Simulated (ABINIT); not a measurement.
# TaRu (P4/mmm) in ABINIT: further runs, part 2 of 2

ABINIT 10.8.3 (patched build). The steps go on from the part before.

## 4. Relaxation of cell and atoms, PBE+D3(BJ)

run.py

```python
import json, os
import numpy as np
from ase.constraints import FixSymmetry
from ase.optimize import BFGS
from ase.filters import FrechetCellFilter
from ase.units import GPa
from ase.calculators.mixing import SumCalculator
from dftd3.ase import DFTD3
from ase.calculators.abinit import Abinit, AbinitProfile
from ase import Atoms

atoms = Atoms(['Ta', 'Ru'],
              cell=[[3.053, 0.0, 0.0], [0.0, 3.053, 0.0], [0.0, 0.0, 3.389]],
              scaled_positions=[[0.5, 0.5, 0.5], [0.0, 0.0, 0.0]],
              pbc=True)

profile = AbinitProfile(command='abinit', pp_paths=[os.path.abspath('pseudos')])
params = dict(
    pps='pawxml', xc='PBE',
    chksymtnons=0,
    tolsym=1e-05,
    ecut=517.0163,
    pawecutdg=1034.0327,
    pawxcdev=0,
    kptopt=1,
    ngkpt=[7, 7, 6],
    nshiftk=1,
    shiftk=[0.0, 0.0, 0.0],
    ixc=11,
    nband=19,
    occopt=3,
    tsmear=0.05,
    nstep=100,
    tolvrs=1e-09,
    prtwf=0,
    prtden=0,
    ecutsm=0.5,
)

atoms.calc = SumCalculator([Abinit(profile=profile, directory='run', **params), DFTD3(method='pbe', damping='d3bj')])
atoms.set_constraint(FixSymmetry(atoms, symprec=1e-4))
opt = BFGS(FrechetCellFilter(atoms), trajectory='opt.traj')
converged = opt.run(fmax=0.02, steps=30)
print('converged', converged)
print('cell (A)', np.round(atoms.cell[:], 5).tolist())
energy = atoms.get_potential_energy()
forces = atoms.get_forces()
stress = atoms.get_stress()
print(f'energy {energy:.6f} eV')
print('forces (eV/A)')
print(np.round(forces, 5))
print('stress (GPa, Voigt, tension positive)', np.round(stress / GPa, 4))
json.dump(dict(energy=energy, forces=forces.tolist(), stress=stress.tolist(), cell=atoms.cell.tolist(), frac=atoms.get_scaled_positions(wrap=False).tolist()), open('results.json', 'w'))
```

Potentials or basis: JTH PAW PBE v2.0.

Launch:

```bash
$ python run.py
```

The log of the run:

```text
Step          Energy          fmax
BFGS:    0    -4210.532479        0.546056
BFGS:    1    -4210.537622        0.310865
BFGS:    2    -4210.540289        0.073089
BFGS:    3    -4210.540499        0.061586
BFGS:    4    -4210.541042        0.008538
converged True
cell (A) [[3.04664, -0.0, 0.0], [-0.0, 3.04664, -0.0], [0.0, -0.0, 3.34716]]
energy -4210.541042 eV
forces (eV/A)
[[0. 0. 0.]
 [0. 0. 0.]]
stress (GPa, Voigt, tension positive) [-0.0881 -0.0881 -0.0275 -0.      0.      0.    ]
```

abinit.in:

```text
chksymtnons 0
ecut 517.0163 eV
ecutsm 0.5
ixc 11
kptopt 1
natom 2
nband 19
ngkpt
7 7 6
nshiftk 1
nsppol 1
nstep 100
occopt 3
pawecutdg 1034.0327 eV
pawxcdev 0
prtden 0
prtwf 0
shiftk
0.0 0.0 0.0
tolsym 1e-05
tolvrs 1e-09
tsmear 0.05 eV
#Definition of the unit cell
acell
1.00000000000000 1.00000000000000 1.00000000000000 Angstrom
rprim
3.04664388244884 -0.00000000000000 0.00000000000000
-0.00000000000000 3.04664388244884 -0.00000000000000
0.00000000000000 -0.00000000000000 3.34716318170157
chkprim 0 # Allow non-primitive cells
#Definition of the atom types
ntypat 2
znucl 44 73
#Enumerate different atomic species
typat
 2 1
pseudos "./pseudos/Ru.GGA_PBE-JTH.xml,
./pseudos/Ta.GGA_PBE-JTH.xml"
#Definition of the atoms
xcart
2.87866127039241 2.87866127039241 3.16261085595045
-0.00000000000000 -0.00000000000000 -0.00000000000000
chkexit 1 # abinit.exit file in the running directory terminates after the current SCF
```

abinit.abo:

```text
.Version 10.8.3 of ABINIT
 Symmetries : space group P4/m m m (#123); Bravais tP (primitive tetrag.)
================================================================================
 Values of the parameters that define the memory need of the present run
     intxc =       0    ionmov =       0      iscf =      17    lmnmax =      18
     lnmax =       6     mgfft =      27  mpssoang =       3    mqgrid =    3001
     natom =       2  nloc_mem =       2    nspden =       1   nspinor =       1
    nsppol =       1      nsym =      16    n1xccc =       1    ntypat =       2
    occopt =       3   xclevel =       2
       mpw =         846          nfft =       15552          nkpt =          40
 PAW method is used; the additional fine FFT grid is defined by:
   mgfftf=        36    nfftf =     36864
================================================================================
================================================================================

--------------------------------------------------------------------------------
------------- Echo of variables that govern the present computation ------------
--------------------------------------------------------------------------------
 -outvars: echo values of preprocessed input variables --------
            acell      1.8897261259E+00  1.8897261259E+00  1.8897261259E+00 Bohr
              amu      1.01070000E+02  1.80947900E+02
          chkexit           1
          chkprim           0
      chksymtnons           0
             ecut      1.89999986E+01 Hartree
           ecutsm      5.00000000E-01 Hartree
              ixc          11
         kptrlatt        7    0    0      0    7    0      0    0    6
          kptrlen      3.79513303E+01
            natom           2
            nband          19
            ngfft          24      24      27
          ngfftdg          32      32      36
             nkpt          40
            nstep         100
             nsym          16
           ntypat           2
           occopt           3
        pawecutdg      3.80000008E+01 Hartree
         pawxcdev           0
           prtden           0
            prtwf           0
            rprim      3.0466438824E+00 -0.0000000000E+00  0.0000000000E+00
                      -0.0000000000E+00  3.0466438824E+00 -0.0000000000E+00
                       0.0000000000E+00 -0.0000000000E+00  3.3471631817E+00
          spgroup         123
           tolvrs      1.00000000E-09
           tsmear      1.83746611E-03 Hartree
            typat      2  1
           useylm           1
           xangst      1.5233219412E+00  1.5233219412E+00  1.6735815908E+00
                      -5.7117136123E-11 -5.7117136123E-11 -6.2753554898E-11
            xcart      2.8786612704E+00  2.8786612704E+00  3.1626108560E+00
                      -1.0793574437E-10 -1.0793574437E-10 -1.1858703218E-10
             xred      4.9999999998E-01  4.9999999998E-01  4.9999999998E-01
                      -1.8747559061E-11 -1.8747559061E-11 -1.8748280706E-11
            znucl       44.00000   73.00000

================================================================================

 chkinp: Checking input parameters for consistency.
[... 136 lines left out ...]
    1     -0.00000000000000    -0.00000000000000    -0.00000000000000
    2     -0.00000000000000    -0.00000000000000    -0.00000000000000
 frms,max,avg= 0.0000000E+00 0.0000000E+00   0.000E+00  0.000E+00  0.000E+00 h/b

 cartesian forces (eV/Angstrom) at end:
    1     -0.00000000000000    -0.00000000000000    -0.00000000000000
    2     -0.00000000000000    -0.00000000000000    -0.00000000000000
 frms,max,avg= 0.0000000E+00 0.0000000E+00   0.000E+00  0.000E+00  0.000E+00 e/A
 length scales=  1.889726125908  1.889726125908  1.889726125908 bohr
              =  1.000000000000  1.000000000000  1.000000000000 angstroms
 Fermi (or HOMO) energy (hartree) =   0.28757   Average Vxc (hartree)=  -0.47603
 Eigenvalues (hartree) for nkpt=  40  k points:
 kpt#   1, nband= 19, wtk=  0.00340, kpt=  0.0000  0.0000  0.0000 (reduced coord)
  -2.39894   -2.23103   -1.29761   -1.29493   -1.29493   -0.99572   -0.99126   -0.99126
  -0.03866    0.06319    0.07104    0.19473    0.19473    0.22435    0.30334    0.34913
   0.44606    0.44976    0.44976
      occupation numbers for kpt#   1
   2.00000    2.00000    2.00000    2.00000    2.00000    2.00000    2.00000    2.00000
   2.00000    2.00000    2.00000    2.00000    2.00000    2.00000    0.00037    0.00000
   0.00000    0.00000    0.00000
 prteigrs : prtvol=0 or 1, do not print more k-points.

--- !EnergyTerms
iteration_state     : {dtset: 1, }
comment             : Components of total free energy in Hartree
kinetic             :  1.75324162838596E+01
hartree             :  2.31075731632102E+01
xc                  : -1.20815386369890E+01
Ewald energy        : -1.29550196469122E+02
psp_core            :  1.50861776189045E+01
local_psp           : -5.91603663765927E+01
PAW spherical_terms : -9.62043544170701E+00
internal            : -1.54686369858436E+02
'-kT*entropy'       : -4.34361007213669E-04
total_energy        : -1.54686804219443E+02
total_energy_eV     : -4.20924237677171E+03
...

--- !EnergyTermsDC
iteration_state     : {dtset: 1, }
comment             : '"Double-counting" decomposition of free energy'
band_energy         : -2.09808696794449E+01
Ewald energy        : -1.29550196469122E+02
psp_core            :  1.50861776189045E+01
xc_dc               : -2.60624449135394E+01
PAW spherical_terms :  6.82097531379527E+00
internal            : -1.54686358129406E+02
'-kT*entropy'       : -4.34361007213669E-04
total_energy_dc     : -1.54686792490413E+02
total_energy_dc_eV  : -4.20924205760855E+03
...

--- !EnergyTermsWithPAWCore
iteration_state     : {dtset: 1, }
comment             : 'Components of total free energy, including PAW core contributions'
Total energy        : -2.01360299424568E+04
Total energy DC     : -2.01360299307278E+04
Total energy (eV)   : -5.47929288224830E+05
Total energy DC (eV): -5.47929287905667E+05
...

 Cartesian components of stress tensor (hartree/bohr^3)
  sigma(1 1)= -2.40622965E-04  sigma(3 2)=  0.00000000E+00
  sigma(2 2)= -2.40622965E-04  sigma(3 1)=  0.00000000E+00
  sigma(3 3)= -2.37592320E-04  sigma(2 1)=  0.00000000E+00

-Cartesian components of stress tensor (GPa)         [Pressure=  7.0497E+00 GPa]
- sigma(1 1)= -7.07937204E+00  sigma(3 2)=  0.00000000E+00
- sigma(2 2)= -7.07937204E+00  sigma(3 1)=  0.00000000E+00
- sigma(3 3)= -6.99020740E+00  sigma(2 1)=  0.00000000E+00

== END DATASET(S) ==============================================================
================================================================================

 -outvars: echo values of variables after computation  --------
            acell      1.8897261259E+00  1.8897261259E+00  1.8897261259E+00 Bohr
           etotal     -1.5468679249E+02
            fcart     -0.0000000000E+00 -0.0000000000E+00 -0.0000000000E+00
                      -0.0000000000E+00 -0.0000000000E+00 -0.0000000000E+00
            rprim      3.0466438824E+00 -0.0000000000E+00  0.0000000000E+00
                      -0.0000000000E+00  3.0466438824E+00 -0.0000000000E+00
                       0.0000000000E+00 -0.0000000000E+00  3.3471631817E+00
           strten     -2.4062296489E-04 -2.4062296489E-04 -2.3759232037E-04
                       0.0000000000E+00  0.0000000000E+00  0.0000000000E+00
           xangst      1.5233219412E+00  1.5233219412E+00  1.6735815908E+00
                      -5.7117136123E-11 -5.7117136123E-11 -6.2753554898E-11
             xred      4.9999999998E-01  4.9999999998E-01  4.9999999998E-01
                      -1.8747559061E-11 -1.8747559061E-11 -1.8748280706E-11
 Calculation completed.
```

What came out:

```yaml
Free_energy: -4210.5407 eV
Relaxed_volume: 15.53 Å³/atom
Relaxed_cell: a = 3.047 Å, b = 3.047 Å, c = 3.347 Å, α = 90.00°, β = 90.00°, γ = 90.00°
Space_group_after_relaxing_to_0.05_Å: P4/mmm (No. 123)
Energy_gained_by_relaxing: 4.3 meV/atom
Ionic_steps: 5
Pressure_after_relaxing: 0.1 GPa
Band_gap_on_the_k_mesh: none (metal or under the smearing width)
Valence_electrons_inside_the_program's_atomic_spheres: Ta 10.60; Ru 13.80
Dispersion_energy_per_atom: -0.649 eV
```

The path:
| step | energy change (eV) | largest force (eV/Å) | pressure (GPa) | volume (Å³) |
| --- | --- | --- | --- | --- |
| 1 | 0.0000 | 0.0000 | -4.13 | 31.59 |
| 2 | -0.0051 | 0.0000 | -1.92 | 31.31 |
| 3 | -0.0078 | 0.0000 | 0.20 | 31.06 |
| 4 | -0.0080 | 0.0000 | 0.25 | 31.05 |
| 5 | -0.0086 | 0.0000 | 0.07 | 31.07 |

Final structure:
```
Ta Ru
1.0
     3.04664    0.00000    0.00000
     0.00000    3.04664    0.00000
     0.00000    0.00000    3.34716
Ta Ru
1 1
Direct
  0.50000 0.50000 0.50000
  0.00000 0.00000 0.00000
```

Caveat: the log and the count of SCF iterations are those of the last ABINIT call alone; pairwise dispersion overbinds metals, which lowers pressure and volume. The run has no spin-orbit coupling, so splittings on Ta are missing.

## 5. Relaxation of cell and atoms, PBE+D4

Changes to run.py since step 4:

```diff
@@ -7,3 +7,3 @@
 from ase.calculators.mixing import SumCalculator
-from dftd3.ase import DFTD3
+from dftd4.ase import DFTD4
 from ase.calculators.abinit import Abinit, AbinitProfile
@@ -39,3 +39,3 @@
 
-atoms.calc = SumCalculator([Abinit(profile=profile, directory='run', **params), DFTD3(method='pbe', damping='d3bj')])
+atoms.calc = SumCalculator([Abinit(profile=profile, directory='run', **params), DFTD4(method='pbe')])
 atoms.set_constraint(FixSymmetry(atoms, symprec=1e-4))
```

Launch:

```bash
$ python run.py
```

It converged, with:

```yaml
Free_energy: -4210.0822 eV
Relaxed_volume: 15.69 Å³/atom
Relaxed_cell: a = 3.057 Å, b = 3.057 Å, c = 3.358 Å, α = 90.00°, β = 90.00°, γ = 90.00°
Space_group_after_relaxing_to_0.05_Å: P4/mmm (No. 123)
Energy_gained_by_relaxing: 1.2 meV/atom
Ionic_steps: 5
Pressure_after_relaxing: 0.2 GPa
Band_gap_on_the_k_mesh: none (metal or under the smearing width)
Valence_electrons_inside_the_program's_atomic_spheres: Ta 10.58; Ru 13.78
Dispersion_energy_per_atom: -0.414 eV
```

Step by step:
| step | energy change (eV) | largest force (eV/Å) | pressure (GPa) | volume (Å³) |
| --- | --- | --- | --- | --- |
| 1 | 0.0000 | 0.0000 | -1.47 | 31.59 |
| 2 | -0.0012 | 0.0000 | -0.68 | 31.49 |
| 3 | -0.0018 | 0.0000 | 0.37 | 31.36 |
| 4 | -0.0024 | 0.0000 | 0.43 | 31.35 |
| 5 | -0.0023 | 0.0000 | 0.15 | 31.38 |

Final structure:
```
Ta Ru
1.0
     3.05698    0.00000    0.00000
     0.00000    3.05698    0.00000
     0.00000    0.00000    3.35808
Ta Ru
1 1
Cartesian
  1.5285 1.5285 1.6790
  0.0000 0.0000 0.0000
```

Levels at points of the mesh, in eV from the Fermi level:
| k point | band 11 | band 12 | band 13 | band 14 | band 15 | band 16 | band 17 | band 18 |
| --- | --- | --- | --- | --- | --- | --- | --- | --- |
| (0.00, 0.00, 0.00) | -5.81 | -2.49 | -2.49 | -1.70 | 0.43 | 1.66 | 4.26 | 4.35 |
| (0.00, 0.00, 0.50) | -4.02 | -2.63 | -2.00 | -2.00 | -1.00 | 0.02 | 0.67 | 0.67 |

Caveat: the log and the count of SCF iterations are those of the last ABINIT call alone; pairwise dispersion overbinds metals, which lowers pressure and volume. Spin-orbit coupling is left out, which matters for the levels of Ta.

## 6. The runs side by side

| level | dispersion computed by | gap on the mesh (eV) | pressure (GPa) | relaxed volume (Å³/atom) |
| --- | --- | --- | --- | --- |
| PBE | - | none | 0.0 | 15.95 |
| PBE+D3 | simple-dftd3 1.7.0 | none | 0.0 | 15.50 |
| PBE+D3(BJ) | simple-dftd3 1.7.0 | none | 0.1 | 15.53 |
| PBE+D4 | dftd4 4.3.1 | none | 0.2 | 15.69 |

Alike in all rows: task relaxation of cell and atoms; potentials or basis JTH PAW PBE v2.0; no spin polarisation; cell relaxed; k mesh 7 × 7 × 6; cutoff (eV) 517; smearing fermi-dirac 0.05 eV.

Caveats: pairwise dispersion overbinds metals, which lowers pressure and volume (some runs).

Total energies depend on the potentials used, so only differences within one code and one set of settings carry meaning.
